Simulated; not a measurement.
Charge transition levels of the Mg on the Sr site in SrO, term by term

Method: DFT PBE, scalar-relativistic, plane waves, PAW. Settings: 420 eV cutoff, 2×2×2 k-mesh, shifted by half a step, Gaussian smearing of 0.01 eV, collinear spin in charge +1, -1 alone.

Host crystal, relaxed:

```
Sr O
1.0
     0.00000    2.59745    2.59745
     2.59745    0.00000    2.59745
     2.59745    2.59745    0.00000
Sr O
1 1
Direct
  0.50000 0.50000 0.50000
  0.00000 0.00000 0.00000
```

The Mg on the Sr site was set at (0.500, 0.500, 0.500) of the host cell, in a supercell of 32 sites (561 Å³), relaxed at fixed cell in each charge q. The host's Kohn–Sham gap is 3.33 eV and its static dielectric constant 21.0 (mean). For each charge: the supercell's free energy over the neutral one with q electrons exchanged at the valence band top, F(q) − F(0) + qE_v; the image-charge term; and the term that aligns the potential far from the defect with the host's.

| q | F(q) − F(0) + qE_v (eV) | image charge (eV) | alignment (eV) |
| --- | --- | --- | --- |
| +1 | 0.365 | 0.120 | -0.548 |
| 0 | 0.000 | 0.000 | 0.000 |
| -1 | 3.338 | 0.120 | 0.415 |

Task: Add the terms and find the levels between neighbouring charges, ε(q/q′) = [A(q′) − A(q)]/(q − q′), with and without the two corrections.

Result: A(q): -0.063 eV for +1, 0.000 eV for 0, 3.873 eV for -1.
```json
{"level": "(+1/0)", "corrected (eV over E_v)": "0.06", "uncorrected (eV)": "-0.36"}
{"level": "(0/-1)", "corrected (eV over E_v)": "3.87", "uncorrected (eV)": "3.34"}
```

As a check, a point charge in a simple cubic cell of this volume has q²αe²/(2εL) = 0.118 q² eV (e² = 14.40 eV Å, α = 2.837, L = 8.25 Å); the shape of the real cell can change it somewhat. The term grows as q², so it pushes donor levels down and acceptor levels up. The program doubts the alignment for q = -1, so levels beside it are uncertain by about that term.

Task: Which of these charges is lowest with the Fermi level at the valence band top, at mid-gap and at the conduction band bottom?

Result: The line A(q) + qE_F that lies lowest gives the charge: +1 at E_F = 0.00 eV, 0 at E_F = 1.66 eV, 0 at E_F = 3.33 eV. (0/-1) falls outside this Kohn–Sham gap, so the change of charge isn't reached within it; the real gap is usually wider and may hold a localised level, while a level that comes from a carrier in the host's bands only marks the band edge and moves with it. In charge +1, -1 the cell has partly filled levels, from a carrier spread over the host's bands, a defect level that the small cell broadens into a band, or a degenerate defect level that the symmetric start can't split, so the levels beside it are doubtful. In charge -1 the extra carrier may sit in the host's bands, sampled away from their edge; a term of -0.55 eV would put the level beside it at that edge (it also undoes corrections that don't apply to a spread carrier) and isn't included above. Charges beyond those computed could lie lower near the band edges.

Task: The neutral defect forms at 1.63 eV with atoms taken from and returned to the elements. What are the formation energies at those three Fermi levels, and what share of sites would hold the defect at 1200 K with E_F at mid-gap, if the host still stood at that temperature?

Result: E_f = E_f(0) + A(q) + qE_F = 1.56, 1.63, 1.63 eV. In the dilute limit the share is exp(−E_f/k_BT) = exp(−1.626/0.1034) = 1.5×10⁻⁷, leaving out degeneracy and vibrational entropy. Both elements stand at their elemental potentials, a limit that the host or competing compounds often put out of reach. The small cell and the narrow Kohn–Sham gap leave errors of tenths of an eV or more, which change the share by orders of magnitude.

Cost: 7 of the runs behind this took 2.9 to 39 s of wall time each (median 18 s), on 1 to 4 threads of Arm Neoverse N1 or Intel Xeon Platinum 8488C (Sapphire Rapids), where recorded. Among them: PBE single point, 7.4 s on 4 threads; PBE relaxation (3 runs), 18 to 39 s each on 4 threads. The times give a sense of scale, and aren't a controlled comparison. Some machines were shared, and the program was a development build.
